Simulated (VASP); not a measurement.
# CaS: RPA pressure from two volumes

CaS, Fm-3m (no. 225), 2 atoms in the cell. PBE, RPA total energies; PAW potentials Ca_sv_GW, S_GW (PBE set).

k mesh of the exchange step: 10 × 10 × 10; Volumes (share of the given one): 0.97, 1.03; Procedure: DFT and exact exchange, then all-in-one ACFDT.

## Input

INCAR.step1:
```
ALGO = Normal
EDIFF = 1E-8
ENCUT = 450
GGA = PE
ISMEAR = 0
KPAR = 4
LASPH = T
LCHARG = F
LREAL = F
LWAVE = T
PREC = Accurate
SIGMA = 0.05
```

INCAR.step2:
```
AEXX = 1.0
AGGAC = 0.0
ALDAC = 0.0
ALGO = Eigenval
EDIFF = 1E-8
ENCUT = 450
GGA = PE
HFRCUT = -1
ISMEAR = 0
KPAR = 4
LASPH = T
LCHARG = F
LHFCALC = T
LREAL = F
LWAVE = F
NELM = 1
PREC = Accurate
PRECFOCK = Fast
SIGMA = 0.05
```

INCAR.step3:
```
ALGO = ACFDT
EDIFF = 1E-8
ENCUT = 450
ESF_SPLINES = T
GGA = PE
ISMEAR = 0
LASPH = T
LCHARG = F
LREAL = F
LWAVE = F
NOMEGA = 16
PREC = Accurate
PRECFOCK = Fast
SIGMA = 0.05
```

KPOINTS.step1:
```
Automatic mesh
0
Gamma
  10 10 10
  0 0 0
```

KPOINTS.step3:
```
Automatic mesh
0
Gamma
  3 3 3
  0 0 0
```

POSCAR.step1:
```
CaS
1.0
    0.0000000000      2.8142808648      2.8142808648
    2.8142808648      0.0000000000      2.8142808648
    2.8142808648      2.8142808648      0.0000000000
Ca S
1 1
Direct
    0.0000000000      0.0000000000      0.0000000000
    0.5000000000      0.5000000000      0.5000000000
```

POSCAR.step4:
```
CaS
1.0
    0.0000000000      2.8711503456      2.8711503456
    2.8711503456      0.0000000000      2.8711503456
    2.8711503456      2.8711503456      0.0000000000
Ca S
1 1
Direct
    0.0000000000      0.0000000000      0.0000000000
    0.5000000000      0.5000000000      0.5000000000
```

Commands (each step's output is kept before the next begins):
```
cat potpaw_PBE.64/Ca_sv_GW/POTCAR potpaw_PBE.64/S_GW/POTCAR > POTCAR
cp INCAR.step1 INCAR
cp KPOINTS.step1 KPOINTS
cp POSCAR.step1 POSCAR
mpirun -np 4 vasp_std > vasp.out
cp INCAR.step2 INCAR
mpirun -np 4 vasp_std > vasp.out
rm WAVECAR CHG
cp INCAR.step3 INCAR
cp KPOINTS.step3 KPOINTS
mpirun -np 4 vasp_std > vasp.out
rm WAVECAR CHG
cp INCAR.step1 INCAR
cp KPOINTS.step1 KPOINTS
cp POSCAR.step4 POSCAR
mpirun -np 4 vasp_std > vasp.out
cp INCAR.step2 INCAR
mpirun -np 4 vasp_std > vasp.out
rm WAVECAR CHG
cp INCAR.step3 INCAR
cp KPOINTS.step3 KPOINTS
mpirun -np 4 vasp_std > vasp.out
```

## Result

- RPA pressure (GPa): -0.3
- Volumes (Å³/atom): 22.290, 23.668
- Energy, smaller less larger volume (meV/atom): -2.8
- Pressure with exact exchange and no correlation (GPa): 6.7
- Pressure from correlation alone (GPa): -7.0
- Pressure in PBE (GPa): 0.7

The pressure is the energy difference between the two volumes (0.97 and 1.03 of the given one) over their difference.

VASP 6.6.1 took 794 s on 4 cores (AMD EPYC 9R45 (Zen 5)), a shared host.
